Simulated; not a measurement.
**CoH (Fm-3m): the held moment from field and pressure**

The source of the geometry is a structure from the Materials Project; atoms and cell stay fixed.

Settings: PBE, 15×15×15 k mesh, Fermi–Dirac smearing of 0.05 eV. PAW means the program on its default frozen-core files. Site moments are integrated in spheres about the atoms.

The run was typed so:

```yaml
crystal:
  lattice:
    - [0.0, 1.84296171, 1.84296171]
    - [1.84296171, 0.0, 1.84296171]
    - [1.84296171, 1.84296171, 0.0]
  atoms:
    - { symbol: Co, position: [0.0, 0.0, 0.0], spin: 2.0 }
    - { symbol: H, position: [0.5, 0.5, 0.5] }
magnetization:
  spin_polarized: true
kpoints:
  mp_grid: { grid: [15, 15, 15] }
scf:
  occupations: { method: fermi_dirac, width: 0.05 }
  lower_state_search: "off"
hamiltonian:
  xc: pbe
  pseudopotentials: { kind: paw }
output:
  forces: true
  stress: true
  eigenvalues: true
  populations: true
  dos: { projected: true, de: 0.1, e_range: [-8, 5] }
  write_density: true
  write_potential: true
  elf: true
  volumetric_format: npy
```

Command: `dft run input.yaml --threads 1 --pin off --max-ram 3072MiB --backend cpu --events-out ev --progress --plain --runs-dir out`

The free run ends with 1.18 μB per cell. Further runs hold the cell's moment M by two Fermi levels; B is half their difference over μB, positive where the field raises M. Some of them:

```tsv
M (μB/cell)	B (T)	ΔF over the free run (meV/cell)	pressure (GPa)
0.39	-2393	113.7	-1.4
1.30	1504	4.4	4.2
1.77	11880	177.1	12.2
```

Another run of the series gave B (T) = -1426, ΔF over the free run (meV/cell) = 4.9, pressure (GPa) = 1.7. Which moment was held?
A. 1.48
B. 0.79
C. 1.06

C. M (μB/cell) = 1.06.

Another run of the series gave B (T) = 4670, ΔF over the free run (meV/cell) = 38.9, pressure (GPa) = 6.9. Which moment was held?
A. 0.79
B. 1.48
C. 1.06

B. M (μB/cell) = 1.48.

The whole series:

| M (μB/cell) | B (T) | ΔF over the free run (meV/cell) | pressure (GPa) |
| --- | --- | --- | --- |
| 0.39 | -2393 | 113.7 | -1.4 |
| 0.79 | -3081 | 41.3 | -0.1 |
| 1.06 | -1426 | 4.9 | 1.7 |
| 1.30 | 1504 | 4.4 | 4.2 |
| 1.48 | 4670 | 38.9 | 6.9 |
| 1.77 | 11880 | 177.1 | 12.2 |

The runs typed with the search for lower states off end where their start leads. The magnetic state is the one that this cell and start allow. It needn't be the compound's measured order, which may need a larger cell or be absent.

Timing: 7 timed runs behind this (inputs of 2 atoms) needed 2.8 to 5.1 s of wall time each (median 3.8 s), on one thread of Arm Neoverse V2. The hosts were shared, so the times are rough. The program was a development build.
